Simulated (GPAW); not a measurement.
Runs of GPAW 26.7.0 on Nb2GaC. Symmetry: P6_3/mmc, No. 194, hexagonal system. Conventional cell: a = 3.150 Å, b = 3.150 Å, c = 13.597 Å, α = 90.00°, β = 90.00°, γ = 120.00°. Nb (site symmetry 3m) is surrounded by 3 C at 2.20 Å. Ga (site symmetry -6m2) is surrounded by 6 Nb at 2.83 Å and 6 Ga at 3.15 Å. C (site symmetry -3m) is surrounded by 6 Nb at 2.20 Å. The cell comes from a database or a generator and needn't be the stable form of this composition.

| task | level | potentials or basis | k mesh | band path | band points | mesh quality | pressure (GPa) | largest force (eV/Å) |
| --- | --- | --- | --- | --- | --- | --- | --- | --- |
| band structure | r2SCAN | GPAW PAW data sets (gpaw-data 1.2.1), pw | 6 × 6 × 2 | GMKGALHA,LM,KH | 80 | coarse | -3.3 | (a) |
| band structure | LDA | the program's PAW data sets (release 1.2.1) made for this functional, pw | 6 × 6 × 2 | GMKGALHA,LM,KH | 80 | coarse | (b) | 0.47 |
| band structure | PBEsol | PAW data sets generated in the run's folder for this functional, pw | 6 × 6 × 2 | GMKGALHA,LM,KH | 80 | coarse | -7.5 | 0.31 |
| single point | PBEsol | PAW data sets generated in the run's folder for this functional, pw | 10 × 10 × 2 | - | - | not flagged | -7.5 | 0.72 |

Alike in all rows: no spin polarisation; cell as given; cutoff (eV) 800; smearing fermi-dirac 0.05 eV.

Estimate the missing entries.

(a) 0.09; (b) -11.7.

Caveats: some runs use coarse meshes; the PAW data sets were made with another functional, which shifts forces and pressure a little (some runs).

Not every run made on this cell is shown here.

Wall times with 8 atoms in the input: PBEsol single point, 3.4 min; PBEsol band structure, 7.8 min; LDA band structure, 8 min; r2SCAN band structure, 24 min. They ran on one thread of Arm Neoverse V2. This isn't a like-for-like benchmark. The hosts were shared with other jobs.
